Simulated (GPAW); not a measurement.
**BN: relaxation of cell and atoms with PBEsol+D3(BJ)**

The system is BN.

```
N B
1.0
     1.25112    0.72234    3.37293
    -1.25112    0.72234    3.37293
     0.00000   -1.44467    3.37293
N B
1 1
Cartesian
  0.0000 0.0000 6.7517
  0.0000 0.0000 0.0033
```

The cell is a database's computed one.

```yaml
Program: GPAW 26.7.0
Task: relaxation of cell and atoms
Functional: PBEsol
Dispersion: D3(BJ)
Potentials_or_basis: PAW data sets generated in the run's folder for this functional
Cutoff: 800 eV
Basis: pw
k_mesh: 9 × 9 × 9
Occupations: fermi-dirac, width 0.05 eV
Spin: no spin polarisation
Maxiter: 150
Optimizer: BFGS
Fmax: 0.05 eV/Å
Max_steps: 40
```

The relaxed volume is 8.38 Å³/atom, the relaxed cell is a = 3.421 Å, b = 3.421 Å, c = 3.421 Å, α = 42.81°, β = 42.81°, γ = 42.81° and the space group after relaxing (to 0.05 Å) is R3m (No. 160). The energy gained by relaxing is 1.5 meV/atom. The ionic steps are 8 and the pressure after relaxing is 0.3 GPa. The largest force after relaxing is 0.015 eV/Å and the band gap on the k mesh is 4.15 eV, indirect (least direct gap 4.68 eV). The dispersion energy per atom is -0.108 eV.

Forces in eV/Å, atoms in the order of the input:
```
N    0.000  0.000  0.015
B    0.000  0.000 -0.015
```

Stress tensor (GPa, compression positive):
```
0.43 0.00 0.00
0.00 0.43 0.00
0.00 0.00 0.08
```

The path:
```csv
step,energy change (eV),largest force (eV/Å),pressure (GPa),volume (Å³)
1,0.0000,0.0030,-1.79,18.29
2,-0.0002,0.0016,-1.33,18.25
3,-0.0002,0.0037,0.34,18.07
4,-0.0003,0.0061,0.89,17.98
5,-0.0005,0.0160,2.73,17.47
6,-0.0006,0.0260,3.47,16.96
7,-0.0015,0.0276,2.26,16.69
8,-0.0029,0.0154,0.32,16.76
```

Final structure:
```
CELL_PARAMETERS angstrom
1.24877 0.72098 3.10278
-1.24877 0.72098 3.10278
0.00000 -1.44196 3.10278
ATOMIC_POSITIONS crystal
N 0.66735 0.66735 0.66735
B 0.00019 0.00019 0.00019
```

Levels at points of the mesh, in eV from the valence-band top:
| k point | band 1 | band 2 | band 3 | band 4 | band 5 | band 6 | band 7 |
| --- | --- | --- | --- | --- | --- | --- | --- |
| (0.00, 0.00, 0.00) | -17.85 | -3.66 | -1.21 | -1.21 | 5.58 | 11.76 | 11.76 |

Wall time 4.9 min on 1 thread of Intel(R) Xeon(R) Platinum 8259CL CPU @ 2.50GHz (Skylake/Cascade Lake), with other jobs on the host, peak memory 0.24 GiB.

Caveat: the real-space grid changes only in steps as the cell moves; an odd mesh through Γ misses points on the zone boundary, where band edges often lie; the program warned that so skewed a cell can give wrong results.
